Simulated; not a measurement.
AgI across functionals

```
Ag I
1.0
     0.00000    3.08450    3.08450
     3.08450    0.00000    3.08450
     3.08450    3.08450    0.00000
Ag I
1 1
Direct
  0.00000 0.00000 0.00000
  0.50000 0.50000 0.50000
```

Atom numbers follow the list: Ag1, I2.

The cell is the one relaxed in the Materials Project (mp-22919), not relaxed further here; entries there can be hypothetical.

No spin–orbit coupling, which matters for the heavy atoms here.

One fixed cell is solved with several functionals by PAW with the default files, scalar-relativistically. A positive pressure means that the functional wants a larger cell.

The PAW files were made with PBE; their cores are remade for each functional.

Sampling and basis: a Γ-centred 9×9×9 k mesh, Fermi–Dirac smearing of 0.03 eV, cutoff 420 eV, no spin polarisation; the PAW files were made with PBE, and the program remakes their frozen cores for this functional.

Cutoffs: LDA 420 eV, PBEsol 420 eV, r²SCAN 500 eV, PBE 420 eV.

Task: One of the runs gave P (GPa) = -0.18, gap over the k mesh and a high-symmetry path (eV) = 0.74, lowest level at Γ above −25 eV, from the valence-band top or, without a gap, the Fermi level (eV) = -12.78. Which setting was it?
A. PBE
B. r²SCAN
C. PBEsol
D. LDA

Result: A. The full set:
| setting | P (GPa) | gap over the k mesh and a high-symmetry path (eV) | lowest level at Γ above −25 eV, from the valence-band top or, without a gap, the Fermi level (eV) |
| --- | --- | --- | --- |
| LDA | -5.22 | 0.52 | -12.87 |
| PBEsol | -3.33 | 0.63 | -12.83 |
| r²SCAN | -0.77 | 1.25 | -13.12 |
| PBE | -0.18 | 0.74 | -12.78 |

Time and hardware: 4 timed runs behind this (inputs of 2 atoms) needed 5.2 to 13 s of wall time each, on one thread (processor not recorded). The program was a development build.
